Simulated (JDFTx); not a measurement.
NbB2 under changes of volume

One of the cells (9.089 Å³/atom); the others are scaled copies at fixed shape and fractional positions:

```
Nb B
1.0
     3.08600    0.00000    0.00000
    -1.54300    2.67255    0.00000
     0.00000    0.00000    3.30600
Nb B
1 2
Cartesian
  0.0000 0.0000 0.0000
  1.5430 0.8909 1.6530
  0.0000 1.7817 1.6530
```

```yaml
Program: JDFTx 1.7.0 (patched build)
Functional: PBEsol
Potentials_or_basis: PseudoDojo-SR-PBEsol-0.4.1-standard with smoothed tails
Cutoff: 1116 eV
Density_cutoff: 8925 eV
k_mesh: 10 × 10 × 8
Occupations: fermi-dirac, width 0.05 eV
Spin: no spin polarisation
```

```tsv
volume (Å³/atom)	energy over the lowest point (meV/atom)	pressure (GPa)
8.543	?	?
8.725	17.09	14.5
8.907	4.71	7.4
9.089	0.00	1.0
9.271	2.23	-4.8
9.452	10.76	-10.1
9.634	24.98	-14.9
```

**Question.** What does the run at 8.543 Å³/atom give?

**Answer.** Energy over the lowest point 37.94 meV/atom; pressure 22.3 GPa.

Worked out: A Birch-Murnaghan fit of order 3 (a polynomial in V^(-2/3)) to the other rows has its minimum at 9.12 Å³/atom with B0 = V·E''(V) = 302 GPa and B' = 3.9 at fixed shape and positions, which overstates the stiffness. It gives 37.97 meV/atom at 8.543 Å³/atom, against the run's 37.94, and -dE/dV = 22.4 GPa, against 22.3.

Energies are extrapolated to zero smearing.

Time and hardware: 7 timed runs behind this (PBEsol equation of state; inputs of 3 atoms) took 48 to 60 s of wall time each (median 52 s), on one thread of Intel Xeon 6975P-C (Granite Rapids). Launch command: `jdftx -c 1 -i NbB2.in -o NbB2.out`. The hosts were shared with other jobs, which can slow a run.
